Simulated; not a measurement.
Crystal: BiClO.

```
Bi Cl O
1.0
     3.88551    0.00000    0.00000
     0.00000    3.88551    0.00000
     0.00000    0.00000    7.34890
Bi Cl O
2 2 2
Direct
  0.00000 0.50000 0.67096
  0.50000 0.00000 0.32904
  0.50000 0.00000 0.85280
  0.00000 0.50000 0.14720
  0.50000 0.50000 0.50000
  0.00000 0.00000 0.50000
```

Base run:

| Quantity | Value |
| --- | --- |
| Program | unnamed code |
| Functional | RPBE |
| Potentials or basis | built-in PAW |
| Cutoff | 420 eV (not typed: the program's choice for these potentials) |
| k mesh | 7 × 7 × 4 |
| Occupations | fermi-dirac, width 0.05 eV |
| Spin | no spin polarisation |

Its results: band gap on the k mesh 2.72 eV, indirect (least direct gap 3.10 eV); pressure 7.1 GPa; largest force 0.441 eV/Å.

Question: The run is repeated on the same cell with these changes: functional from RPBE to PBEsol. What comes out?

Answer: Band gap on the k mesh 2.52 eV, indirect (least direct gap 2.92 eV); pressure -0.2 GPa; largest force 0.097 eV/Å.

PBEsol binds more tightly than RPBE, so the same cell stands under less pressure.

Caveats: spin-orbit coupling is left out, which as a rule narrows the gap of such compounds by several tenths of an eV; the PAW data sets come from PBE, with cores solved anew for the run's functional, which leaves a small shift of forces and pressure.

Wall-clock times with 6 atoms in the input: PBEsol band structure, 6.2 s on 2 threads of Intel Xeon 6975P-C (Granite Rapids); RPBE band structure, 10 s on 2 threads of Arm Neoverse V2. The times give a sense of scale, and aren't a controlled comparison. The hosts were shared, and the program was a development build.
